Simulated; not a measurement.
# TaMo: the cost of one run


### 1 The starting structure

Symmetry: Cmmm, No. 65, orthorhombic system. The conventional cell has a = 3.219 Å, b = 4.659 Å, c = 4.460 Å, α = 90.00°, β = 90.00°, γ = 90.00°. Ta (site symmetry mmm) has 4 Mo at 2.75 Å and 4 Ta at 2.83 Å as nearest neighbours. Mo (site symmetry mmm) has 4 Ta at 2.75 Å and 4 Mo at 2.83 Å as nearest neighbours.

As a file:

```cif
data_structure
_symmetry_space_group_name_H-M 'P 1'
_symmetry_Int_Tables_number 1
_cell_length_a 2.8315
_cell_length_b 2.8315
_cell_length_c 4.4600
_cell_angle_alpha 90.000
_cell_angle_beta 90.000
_cell_angle_gamma 110.708
_cell_volume 33.45
loop_
_atom_site_label
_atom_site_type_symbol
_atom_site_fract_x
_atom_site_fract_y
_atom_site_fract_z
_atom_site_occupancy
Ta1 Ta 0.50000 0.50000 0.50000 1
Mo1 Mo 0.00000 0.00000 0.00000 1
```

The structure comes from the Materials Project (structure only).

### 2 Functional and cell changed: r2SCAN

What differs from the listed cell: strain xx, yy, zz, yz, xz, xy = +0.4, +0.4, +0.4, +0.0, +0.0, +0.0 %.

The input, input.yaml:

```yaml
crystal:
  lattice:
    - [1.6153419579, -2.3375502943, 0.0]
    - [1.6153419579, 2.3375502943, 0.0]
    - [0.0, 0.0, 4.4755989247]
  atoms:
    - { symbol: Ta, position: [0.5, 0.5, 0.5] }
    - { symbol: Mo, position: [0.0, 0.0, 0.0] }
basis:
  ecutwfc: 500
kpoints:
  mp_grid: { grid: [16, 16, 10] }
hamiltonian:
  xc: r2scan
scf:
  occupations: { method: gaussian, width: 0.1 }
output:
  forces: true
  stress: true
  eigenvalues: true
```

Command:

```bash
dft run input.yaml --threads 1 --pin off --max-ram 1331MiB --backend cpu --events-out ev --progress --plain --runs-dir out
```

Q: Estimate wall time and peak memory on 1 thread of an x86-64 CPU, shared host.

About 54 s, with a peak of 0.65 GiB.
